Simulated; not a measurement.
NaRhO$_{2}$ (R-3m) under several functionals

Plane-wave DFT with scalar-relativistic PAW potentials. The same structure was relaxed (cell and atoms, symmetry kept) in separate runs at each level. No spin polarisation.

| level | cutoff (eV) | k mesh | V (Å³/atom) | a (Å) | c (Å) | gap (eV) | B0 (GPa) |
| --- | --- | --- | --- | --- | --- | --- | --- |
| PBEsol | 420 | 12×12×12 | 10.698 | 3.120 | 15.224 | 1.26 | – |
| r2SCAN | 500 | 12×12×12 | 10.737 | 3.116 | 15.321 | 1.76 | 129 |
| PBE | 420 | 12×12×12 | 11.145 | 3.157 | 15.496 | 1.25 | – |

Task: Where does PBE+D3(BJ) (420 eV, k mesh 12×12×12) fall?

Result: V (Å³/atom) 10.782, a (Å) 3.133, c (Å) 15.222, gap (eV) 1.32. Its volume is between those of r2SCAN and PBE. The usual order of volumes, PBEsol < PBE, holds here (10.698, 11.145 Å³/atom). As a rule PBEsol, built on the gradient expansion of slowly varying densities, lies between LDA and PBE; PBE's stronger gradient term for exchange weakens bonds. Adding D3 to PBE changes the volume by -3.3 %; the term is attractive, so it pulls cells in. In ionic crystals its C6 for cations, set by coordination number and not by charge, is often too large, so it can pull in too far. r2SCAN lies 3.7 % under PBE in volume. Each gap belongs to its own cell, so it mixes the functional's effect with that of the volume; gaps are the least found on the k mesh or on a band path.

Cost: 8 runs of about 10 core-minutes in all, on Arm Neoverse V2, Intel Xeon Platinum 8259CL (Skylake/Cascade Lake) (shared hosts).